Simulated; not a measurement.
**Structure relaxation of Zr3AlN**

Computed with DFT PBE, scalar-relativistic, plane waves, PAW.

The start is a database structure of Zr3AlN, space group Cmcm (No. 63).

The final relaxation ran on this input, with the default PAW datasets:

```yaml
crystal:
  lattice:
    - [1.684318885, -5.77590826, 0.0]
    - [1.684318885, 5.77590826, 0.0]
    - [0.0, 0.0, 8.99376521]
  atoms:
    - { symbol: Zr, position: [0.95537936, 0.04462065, 0.75] }
    - { symbol: Zr, position: [0.04462065, 0.95537936, 0.25] }
    - { symbol: Zr, position: [0.6268265, 0.3731735, 0.54250488] }
    - { symbol: Zr, position: [0.3731735, 0.6268265, 0.45749512] }
    - { symbol: Zr, position: [0.3731735, 0.6268265, 0.04250488] }
    - { symbol: Zr, position: [0.6268265, 0.3731735, 0.95749512] }
    - { symbol: Al, position: [0.74697737, 0.25302263, 0.25] }
    - { symbol: Al, position: [0.25302263, 0.74697737, 0.75] }
    - { symbol: "N", position: [0.0, 0.0, 0.5] }
    - { symbol: "N", position: [0.0, 0.0, 0.0] }
basis:
  ecutwfc: 420
kpoints:
  mp_grid: { grid: [12, 12, 4] }
hamiltonian:
  xc: pbe
scf:
  occupations: { method: gaussian, width: 0.1 }
output:
  forces: true
  stress: true
  eigenvalues: true
relax:
  adjacent_minimum: "off"
  f_tol: 0.01
  max_steps: 80
  cell: { stress_tol: 0.05 }
```

Launched as:

```bash
dft run input.yaml --threads 1 --pin off --max-ram 2560MiB --backend cpu --events-out ev --progress --plain --runs-dir out
```

The run took 6.4 min on 1 thread of Arm Neoverse V1 (shared host), peak memory 1.1 GiB.

End of the output:

```
SCF converged after 4 iterations
Free energy (F): -26955.948154 eV
Harris-Foulkes:  -26955.948154 eV  (|F-HF|=7.28e-12)
Internal energy: -26955.917416 eV  (E = F + TS)
E sigma→0 (E₀):  -26955.932785 eV
Entropy (-TS):   -0.030738 eV (-3.074 meV/atom)
Fermi energy:    13.212892 eV
--- Per-component energies (eV) ---
  E_band       = -541.934462
  E_kinetic    = 2308.340028
  E_local      = -4863.245574  (includes V_loc(G=0)·N_el)
  E_nonlocal   = 586.782105
  E_hartree    = 1656.844145
  E_xc         = -1173.806300
  E_vxc        = -1361.883947  (∫ρ·V_xc dr)
  E_paw        = -18911.899521  (= ΣΔE_a)
  E_vpaw       = -525.615650  (= ΣTr[D̂ρ^β])
  E_aug_tail   = 0.000318  (compensation charges beyond the density's cutoff)
  E_ewald      = -6558.932616
  E_smearing   = -0.030738  (= −TS)
  E_closure    = 0.000000  (closes the sum)
  Σ components = -26955.948154   (vs F -26955.948154, Δ=0.00e0)
--- Forces (eV/Å), atoms counted from 1 ---
  atom   1  Zr     0.00000000    -0.00463285     0.00000000
  atom   2  Zr     0.00000000     0.00463285     0.00000000
  atom   3  Zr     0.00000000     0.00021156    -0.00400978
  atom   4  Zr     0.00000000    -0.00021156     0.00400978
  atom   5  Zr     0.00000000    -0.00021156    -0.00400978
  atom   6  Zr     0.00000000     0.00021156     0.00400978
  atom   7  Al     0.00000000    -0.00142141     0.00000000
  atom   8  Al     0.00000000     0.00142141     0.00000000
  atom   9  N      0.00000000     0.00000000     0.00000000
  atom  10  N      0.00000000     0.00000000     0.00000000
  max |Σ_I F_I| component: 7.89e-31 eV/Å
--- Stress (GPa, compression-positive) ---
       -0.016095       0.000000       0.000000
        0.000000      -0.006539       0.000000
        0.000000       0.000000       0.006781
  P = ⅓ Tr σ = -0.0053 GPa (-0.053 kbar)
--- Relaxed structure (4 steps of the walk, 3 accepted, 1 SCFs on fresh bases) ---
  F+E_penalty+E_count = -26955.94815393 eV   max|allowed force component| = 4.633e-3 eV/Å   (the final SCF, on the basis selected at the relaxed cell)
  cell:  # Å, volume = 175.6434 Å³
    - [1.686050, -5.781038, 0.0]
    - [1.686050, 5.781038, 0.0]
    - [0.0, 0.0, 9.010016]
  atoms:
    - { symbol: Zr, position: [0.955427, 0.044573, 0.750000] }
    - { symbol: Zr, position: [0.044573, 0.955427, 0.25] }
    - { symbol: Zr, position: [0.626547, 0.373453, 0.542301] }
    - { symbol: Zr, position: [0.373453, 0.626547, 0.457699] }
    - { symbol: Zr, position: [0.373453, 0.626547, 0.042301] }
    - { symbol: Zr, position: [0.626547, 0.373453, 0.957699] }
    - { symbol: Al, position: [0.747307, 0.252693, 0.25] }
    - { symbol: Al, position: [0.252693, 0.747307, 0.750000] }
    - { symbol: N, position: [0.000000, 0.000000, 0.5] }
    - { symbol: N, position: [0.000000, 0.000000, 0.000000] }
```

Total energies depend on the potentials used, so only differences within one code and one set of settings carry meaning.

The result has space group Cmcm (No. 63). Around Zr on Wyckoff site c (2 atoms of the primitive cell) lie 2 N at 2.31 Å; around Zr on Wyckoff site f (4 atoms of the primitive cell) lie 2 N at 2.26 Å; Al has 8 Zr at 2.89–2.98 Å; N is coordinated by 6 Zr at 2.26–2.31 Å.

Against the elements it lies at -0.99 eV/atom. Energies over the elements count from the elements' standard structures at the same level (N₂ as a molecule), with no empirical corrections.

The k mesh leaves about 4 meV/atom of noise in metals.

Symmetry constrained the relaxation, so the result can be a saddle point.